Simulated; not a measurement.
Debugging a convergence test of the plane-wave cutoff of AgPt3, space group Pm-3m (the Python package of the program (0.2.0)).

`ecut_agpt3.py`:
```python
"""Convergence of AgPt3 with the plane-wave cutoff."""

import warnings

import dft as az
import pandas as pd


def main() -> None:
    warnings.simplefilter("ignore", az.DeckWarning)

    structure = (
        az.Lattice.cubic(3.9)
        .space_group(221)
        .atom("Ag", (0.0, 0.0, 0.0))
        .atom("Pt", (0.0, 0.5, 0.5))
    )

    setup = (
        structure.calculation()
        .functional("pbe")
        .kpoints(6, center="gamma")
        .occupations("fixed")
        .scf(max_iterations=90)
        .forces()
        .stress()
    )

    rows = []
    for value in [300, 350, 400, 450]:
        summary = setup.basis(value).run(threads=1, pin="off").report
        rows.append((value, summary["free_energy_ev"] / len(summary["lattice"]["sites"]), summary["n_iterations"], sum(summary["stress_gpa"][i][i] for i in range(3)) / 3, max(abs(f) for row in summary["forces_ev_ang"] for f in row), summary["n_pw"]))

    table = pd.DataFrame(rows, columns=["cutoff (eV)", "F/atom (eV)", "iterations", "P (GPa)", "max force (eV/A)", "plane waves"])
    print(table.round(5).to_string(index=False))

    # differences from the last row
    for row in rows[:-1]:
        shift = 1000 * (row[1] - rows[-1][1])
        print(f"{row[0]}: {shift:+.2f} meV/atom" + ("  (within 2 meV)" if abs(shift) < 2 else ""))


if __name__ == "__main__":
    main()
```

```console
$ python ecut_agpt3.py
Traceback (most recent call last):
  File "ecut_agpt3.py", line 44, in <module>
    main()
    ~~~~^^
  File "ecut_agpt3.py", line 31, in main
    summary = setup.basis(value).run(threads=1, pin="off").report
              ~~~~~~~~~~~~~~~~~~~~~~^^^^^^^^^^^^^^^^^^^^^^
  ...
dft.RefusalError: inconsistent input (scf.occupations.method, magnetization): a σ = 0 step fill (method: fixed, or a smearing width below the step floor) cannot realise an odd electron count (73) without a locked total moment — the per-k integer fill puts the same N_el/2 bands in each spin channel; set magnetization.spin_polarized: true with magnetization.spin_locking.lock_magnetization: hard and an odd magnetization.initial_magnetization (the unpaired electron then fills one channel), or use a smearing method with a finite width, such as fermi_dirac
$ echo $?
1
```
(Library frames cut from the traceback.)

Why does it end like this?

The fault: fixed occupations with an odd electron count and no spin, which leaves one band half filled. The cap on steps that the faulty run carried goes too. Mended:

```diff
--- before
+++ after
@@ -22,4 +22,3 @@
         .kpoints(6, center="gamma")
-        .occupations("fixed")
-        .scf(max_iterations=90)
+        .occupations("cold", width=100 * az.meV)
         .forces()
```

With that change:

`python ecut_agpt3.py` gives:
```text
 cutoff (eV)  F/atom (eV)  iterations  P (GPa)  max force (eV/A)  plane waves
         300 -11289.66950           6 19.01243               0.0          739
         350 -11289.78903           6 18.83976               0.0          895
         400 -11289.79420           6 18.90421               0.0         1045
         450 -11289.79559           6 18.88247               0.0         1309
300: +126.09 meV/atom
350: +6.56 meV/atom
400: +1.39 meV/atom  (within 2 meV)
```

Reading the output:
- No spin polarisation was allowed.
- For a metal this k-point mesh is coarse: on a finer one energies can move by several to tens of meV an atom and pressures by half a GPa or more, differences at one mesh by less.
- Forces vanish by symmetry here and test nothing.
- Pressure is positive in compression.
- Spin-orbit coupling, which matters for elements this heavy, is left out.
- The starting cell is as deposited in a crystallographic database; the results hold for this polymorph, which needn't be the stable one.
- Shifts are counted from the last row, which is itself no proven limit.
- The script silences the warnings on its input, which a real study should read.
- Cost: about 2.6 core-seconds.

(Lines on the test bed's own set-up are left out of the output.)
